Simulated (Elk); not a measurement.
Crystal: NaCl.

```
Cl Na
1.0
     3.50219    0.00000    0.00000
     0.00000    3.50219    0.00000
     0.00000    0.00000    3.50219
Cl Na
1 1
Direct
  0.50000 0.50000 0.50000
  0.00000 0.00000 0.00000
```

Measurements of this composition are mostly on another form, of space group No. 225.

Base run:

```yaml
Program: Elk 11.2.3 (patched build)
Functional: LDA
Potentials_or_basis: APW+lo
rgkmax: 8
k_mesh: 8 × 8 × 8
Occupations: fermi-dirac, width 0.05 eV
Spin: no spin polarisation
```

Its results: band gap on the k mesh 3.61 eV, indirect (least direct gap 4.12 eV).

Problem. The run is repeated on the same cell with these changes: functional from LDA to TB-mBJ. What comes out?

Solution. Band gap on the k mesh 7.57 eV, indirect (least direct gap 7.95 eV).

Caveats: this is a model potential without an energy functional, so only levels have meaning (some runs).

Wall-clock times with 2 atoms in the input: LDA band structure, 7.5 s; TB-mBJ band structure, 33 s. They ran on 4 threads of Arm Neoverse V1. Launch command: `OMP_NUM_THREADS=4 elk`. This isn't a like-for-like benchmark. The hosts were shared with other jobs, which can slow a run.
